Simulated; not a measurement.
**How much do the gradients of PbCN₂ depend on the method?**

Cell: a COD entry, ions relaxed with PBE at fixed cell.

Space group Pnma (No. 62); a = 5.5530, b = 3.8670, c = 11.7320 Å.

| site | Wyckoff | site symmetry | x | y | z |
| --- | --- | --- | --- | --- | --- |
| Pb | 4c | .m. | 0.1105 | 0.7500 | 0.8625 |
| C | 4c | .m. | 0.6180 | 0.2499 | 0.8968 |
| N9 | 4c | .m. | 0.4198 | 0.2498 | 0.8514 |
| N13 | 4c | .m. | 0.8256 | 0.2499 | 0.9375 |

One atom of each set is listed; the run and its k-mesh use a cell of 16 atoms with edges of 5.55, 11.73, 3.87 Å.

First run. Computed with an electronic-structure code: DFT, PBE, plane waves and PAW, scalar-relativistic, 420 eV cutoff, Γ-centred 5×3×7 k-points, Fermi–Dirac smearing 0.02 eV.

```
site  V_zz (10²¹ V/m²)     η
  Pb            -19.74  0.14
   C             -3.31  0.02
  N9             -0.43  0.73
 N13              1.61  0.30
```

Second run. The same atoms and settings, except that the functional is r2SCAN and the cutoff is 500 eV.

(1) Given the first result, estimate the second.

## Answers

(1) 

```
site   V_zz     η  change of V_zz
  Pb  -21.7  0.12           -1.94
   C  -3.77  0.02           -0.46
  N9  -0.44  0.26           -0.01
 N13   1.83  0.27           +0.22
```

The largest change of V_zz is on Pb, from -19.74 to -21.7. In per cent, |V_zz| changes by +10 on Pb, +14 on C, +14 on N (all sites that start above 0.5). Where |V_zz| stays above 0.1, η moves most on N9, from 0.73 to 0.26.

Spin–orbit coupling is left out, which by the program's warning shifts gradients at and beside heavy atoms such as Pb by some per cent, and by up to a factor of two. The database entry as given showed forces above 3 eV/Å or a pressure above 30 GPa, though relaxing it moves no atom far.
For the second run: The largest force is 0.6 eV/Å, so the atoms aren't at the calculated equilibrium and relaxing them would move these values.

Time and hardware: of two timed runs behind this (inputs of 16 atoms), the shorter took 2.5 min of wall time and the longer 4.6 min, on one thread of Intel Xeon Platinum 8259CL (Skylake/Cascade Lake). Launch command: `dft run input.yaml --threads 1 --pin off --max-ram 3072MiB --backend cpu --events-out ev --progress --plain --runs-dir out`. The hosts were shared, so the times are rough. The program was a development build.
